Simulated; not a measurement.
**How far is PAW off for AlCr2B2?**

```xyz
5
Lattice="1.4687 -5.5256 0.0000 1.4687 5.5256 0.0000 0.0000 0.0000 2.9675" Properties=species:S:1:pos:R:3 pbc="T T T"
Al    1.4687    0.0000    1.4837
Cr    1.4687   -3.9027    0.0000
Cr    1.4687    3.9027    0.0000
B     1.4687   -2.2765    1.4837
B     1.4687    2.2765    1.4837
```

Atom numbers follow the list: Al1, Cr2, Cr3, B4, B5.

The conventional cell has a = 2.937 Å, b = 11.051 Å, c = 2.967 Å, α = 90.00°, β = 90.00°, γ = 90.00°. Al (atom 1) has 2 B at 2.28 Å as nearest neighbours. Cr (atom 2) has 6 B at 2.19 to 2.20 Å as nearest neighbours. B (atom 4) is surrounded by 2 B at 1.76 Å.

The cell comes from COD entry 4343334, which wasn't checked; take it as a given geometry.

Levels of theory: DFT, PBE, PAW with the program's default frozen-core files, scalar-relativistic; DFT, PBE, all-electron PAW with datasets made for the crystal, scalar-relativistic; DFT, PBE, all-electron LAPW, scalar-relativistic.

For PAW: a Γ-centred 11×11×10 k mesh, Fermi–Dirac smearing of 0.05 eV, cutoff 420 eV, spin-polarised from start moments Cr2 3, Cr3 3 μB (the moments died away, and the run ended non-magnetic). The crystal-made all-electron datasets (AE datasets) take a cutoff of 320 eV at this cell. LAPW targets a basis error of 1 meV/atom. The runs share mesh, smearing and spin set-up. Plane-wave (PAW) pressures include the program's estimate of the Pulay term.

Stress and pressure are positive in compression.

Levels count from the Fermi level.

```
                       quantity     PAW  AE datasets    LAPW
                 pressure (GPa)   -4.54        -4.56   -4.57
                stress xx (GPa)   -3.98        -4.02   -4.02
                stress yy (GPa)   -3.41        -3.45   -3.45
                stress zz (GPa)   -6.22        -6.22   -6.23
         force on Cr2, y (eV/Å)   0.392        0.391   0.392
          force on B4, y (eV/Å)  -0.026       -0.027  -0.027
 highest filled level at Y (eV)  -2.222       -2.222  -2.222
   lowest empty level at Y (eV)   0.074        0.073   0.073
highest filled level at E0 (eV)  -0.104       -0.104  -0.104
  lowest empty level at E0 (eV)   0.031        0.031   0.031
highest filled level at A0 (eV)  -0.104       -0.104  -0.104
  lowest empty level at A0 (eV)   0.031        0.031   0.031
```

Time and hardware: 3 timed runs behind this (inputs of 5 atoms) needed 57 s to 2.8 min of wall time each, on 2 threads (processor not recorded). The program was a development build.
